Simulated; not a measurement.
## Property card for MoSe2

Method: DFT PBE+D3(BJ), scalar-relativistic, plane waves, PAW.

Cutoff 420 eV; k points 12×12×12 on the computed 3-atom cell (Γ-centred); Gaussian smearing, width 0.02 eV; no spin polarisation.

The structure is relaxed at this level of theory with its symmetry kept. This form isn't the usual stable structure of the compound.

It takes space group R3m (No. 160, trigonal). Conventional cell: a = 3.283 Å, b = 3.283 Å, c = 18.991 Å, α = 90.00°, β = 90.00°, γ = 120.00°. Mo (site symmetry 3m) is surrounded by 6 Se at 2.53 Å. Around Se (site symmetry 3m) lie 3 Mo at 2.53 Å. Around Se (site symmetry 3m) lie 3 Mo at 2.53 Å.

```
Volume per atom                                            : 19.69 Å³
Kohn–Sham band gap                                         : 0.74 eV
Löwdin character of the top 1 eV of the valence band       : Mo 4d 57 %, Se 4p 38 %
Löwdin character of the lowest 1 eV of the conduction band : Mo 4d 68 %, Se 4p 27 %
Bader charges (e)                                          : Mo (1 in the cell) 0.96, Se (1 in the cell) -0.48, Se (1 in the cell) -0.48
```

A ferromagnetic start lost its moments in a first run, so spin was left out; other magnetic orders weren't tried.

A run of the PBE+D3(BJ) single point behind this (3 atoms in its input) needed 70 s of wall time on one thread of Arm Neoverse V2. The command was `dft run input.yaml --threads 1 --pin off --max-ram 2560MiB --backend cpu --events-out ev --progress --plain --runs-dir out`. The host was shared, and the program was a development build.
